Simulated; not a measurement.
**LaBi: single point with PBE**

The system is LaBi.

```
CELL_PARAMETERS angstrom
0.00000 3.28250 3.28250
3.28250 0.00000 3.28250
3.28250 3.28250 0.00000
ATOMIC_POSITIONS crystal
Bi 0.50000 0.50000 0.50000
La 0.00000 0.00000 0.00000
```

```
Program             : unnamed code
Task                : single point
Functional          : PBE
Potentials or basis : built-in PAW
Cutoff              : 420 eV (not typed: the program's choice for these potentials)
k mesh              : 7 × 7 × 7
Occupations         : gaussian, width 0.017 eV
Spin                : no spin polarisation
```

```yaml
Pressure: 2.3 GPa
Band_gap_on_the_k_mesh: none (metal or under the smearing width)
```

Levels at points of the mesh, in eV from the Fermi level:
```tsv
k point	band 11	band 12	band 13	band 14	band 15	band 16
(0.00, 0.00, 0.00)	0.35	0.35	0.35	1.34	1.34	1.34
```

Run time: 1.1 s on 2 threads of Arm Neoverse V1 (shared host), peak memory 0.34 GiB.

Caveat: spin-orbit coupling is left out, which moves the levels of the heavy elements.
